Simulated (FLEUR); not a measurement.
# CuPt (R-3m) in FLEUR: further runs, part 2 of 2

FLEUR MaX-R8.1 (later development tree). The steps go on from the part before.

**3. Equation of state, SCAN, 12.82 Å³/atom (volume scaled by 0.94)**

Changes to inp.xml since step 2:

```diff
@@ -6,3 +6,3 @@
    <calculationSetup>
-      <cutoffs Kmax="4.85" Gmax="15.0" GmaxXC="15.0" numbands="0"/>
+      <cutoffs Kmax="5.03" Gmax="15.6" GmaxXC="15.6" numbands="0"/>
       <scfLoop itmax="80" minDistance="0.0001" maxIterBroyd="30" imix="Anderson" alpha="0.05" precondParam="0.0" spinf="2.0" sdNocoIR="T"/>
@@ -27,3 +27,3 @@
       <xi:include xmlns:xi="http://www.w3.org/2001/XInclude" href="sym.xml"> </xi:include>
-      <bulkLattice scale="1.0">
+      <bulkLattice scale="0.9795861087">
          <bravaisMatrix>
@@ -37,3 +37,3 @@
       <species name="Platinum (Pt)" element="Pt" atomicNumber="78">
-         <mtSphere radius="2.38" gridPoints="787" logIncrement="0.017"/>
+         <mtSphere radius="2.31" gridPoints="787" logIncrement="0.017"/>
          <atomicCutoffs lmax="10" lnonsphr="10"/>
@@ -54,3 +54,3 @@
       <species name="Copper (Cu)" element="Cu" atomicNumber="29">
-         <mtSphere radius="2.02" gridPoints="669" logIncrement="0.018"/>
+         <mtSphere radius="1.95" gridPoints="669" logIncrement="0.018"/>
          <atomicCutoffs lmax="8" lnonsphr="8"/>
```

Potentials or basis: all-electron, FLAPW.

Command:

```console
inpgen -f crystal.txt -profile fastHighL
# inp.xml edited to the form shown
fleur_MPI
```

Run time: 5.6 min. Hardware: 1 thread of Intel Xeon Platinum 8375C at 2.90GHz (Ice Lake), shared host; peak memory 0.11 GiB.

The run converged. Its results:

```yaml
Free_energy: -546982.9533 eV
Band_gap_on_the_k_mesh: none (metal or under the smearing width)
Valence_electrons_inside_the_program's_atomic_spheres: Pt 15.94; Cu 17.27 (radii Pt 2.31, Cu 1.95 bohr)
```

Caveat: the meta-GGA is that of a development version, with a GGA for the radial functions and cores and without core tails.

**4. Equation of state, SCAN, 13.10 Å³/atom (volume scaled by 0.96)**

Changes to inp.xml since step 3:

```diff
@@ -27,3 +27,3 @@
       <xi:include xmlns:xi="http://www.w3.org/2001/XInclude" href="sym.xml"> </xi:include>
-      <bulkLattice scale="0.9795861087">
+      <bulkLattice scale="0.9864848297">
          <bravaisMatrix>
```

Command:

```console
inpgen -f crystal.txt -profile fastHighL
# inp.xml edited to the form shown
fleur_MPI
```

Run time: 5.9 min. Hardware: 1 thread of Intel Xeon Platinum 8375C at 2.90GHz (Ice Lake), shared host; peak memory 0.11 GiB.

It converged, with:

- Free energy: -546982.9768 eV
- Band gap on the k mesh: none (metal or under the smearing width)
- Valence electrons inside the program's atomic spheres: Pt 15.91; Cu 17.26 (radii Pt 2.31, Cu 1.95 bohr)

Caveat: the meta-GGA is that of a development version, with a GGA for the radial functions and cores and without core tails.

**5. Equation of state, SCAN, 13.64 Å³/atom**

Changes to inp.xml since step 4:

```diff
@@ -27,3 +27,3 @@
       <xi:include xmlns:xi="http://www.w3.org/2001/XInclude" href="sym.xml"> </xi:include>
-      <bulkLattice scale="0.9864848297">
+      <bulkLattice scale="1.0000000000">
          <bravaisMatrix>
```

Command:

```console
inpgen -f crystal.txt -profile fastHighL
# inp.xml edited to the form shown
fleur_MPI
```

Run time: 7.1 min. Hardware: 1 thread of Intel Xeon Platinum 8375C at 2.90GHz (Ice Lake), shared host; peak memory 0.12 GiB.

The run converged. Its results:

| Quantity | Value |
| --- | --- |
| Free energy | -546982.9716 eV |
| Band gap on the k mesh | none (metal or under the smearing width) |
| Valence electrons inside the program's atomic spheres | Pt 15.86; Cu 17.23 (radii Pt 2.31, Cu 1.95 bohr) |

Caveat: the meta-GGA is that of a development version, with a GGA for the radial functions and cores and without core tails.

**6. Equation of state, SCAN, 14.19 Å³/atom (volume scaled by 1.04)**

Changes to inp.xml since step 5:

```diff
@@ -27,3 +27,3 @@
       <xi:include xmlns:xi="http://www.w3.org/2001/XInclude" href="sym.xml"> </xi:include>
-      <bulkLattice scale="1.0000000000">
+      <bulkLattice scale="1.0131594038">
          <bravaisMatrix>
```

Potentials or basis: all-electron, FLAPW.

Command:

```console
inpgen -f crystal.txt -profile fastHighL
# inp.xml edited to the form shown
fleur_MPI
```

Run time: 6.6 min. Hardware: 1 thread of Intel Xeon Platinum 8375C at 2.90GHz (Ice Lake), shared host; peak memory 0.12 GiB.

It converged, with:

| Quantity | Value |
| --- | --- |
| Free energy | -546982.9100 eV |
| Band gap on the k mesh | none (metal or under the smearing width) |
| Valence electrons inside the program's atomic spheres | Pt 15.81; Cu 17.21 (radii Pt 2.31, Cu 1.95 bohr) |

Caveat: the meta-GGA is that of a development version, with a GGA for the radial functions and cores and without core tails.

**7. Equation of state, SCAN, 14.46 Å³/atom (volume scaled by 1.06)**

Changes to inp.xml since step 6:

```diff
@@ -27,3 +27,3 @@
       <xi:include xmlns:xi="http://www.w3.org/2001/XInclude" href="sym.xml"> </xi:include>
-      <bulkLattice scale="1.0131594038">
+      <bulkLattice scale="1.0196128224">
          <bravaisMatrix>
```

Command:

```console
inpgen -f crystal.txt -profile fastHighL
# inp.xml edited to the form shown
fleur_MPI
```

Wall time 6.9 min (1 thread of Intel Xeon Platinum 8375C at 2.90GHz (Ice Lake), shared host); peak memory 0.12 GiB.

It converged, with:

```
Free energy                                           : -546982.8623 eV
Band gap on the k mesh                                : none (metal or under the smearing width)
Valence electrons inside the program's atomic spheres : Pt 15.79; Cu 17.20 (radii Pt 2.31, Cu 1.95 bohr)
```

Caveat: the meta-GGA is that of a development version, with a GGA for the radial functions and cores and without core tails.

**8. Equation of state, SCAN**

No new run: the results of the series are fitted here.

What came out:

```
Equilibrium volume                        : 13.32 Å³/atom
Bulk modulus at fixed shape and positions : 234 GPa
```

Energy against volume, from the lowest point:
```csv
volume (Å³/atom),energy (meV/atom)
12.825,11.75
13.098,0.00
13.644,2.61
14.189,33.41
14.462,57.26
```

Caveat: the meta-GGA is that of a development version, with a GGA for the radial functions and cores and without core tails; the cell was scaled at fixed shape and fractional positions, which overstates the stiffness of a crystal with free parameters, most of all of layers and chains.
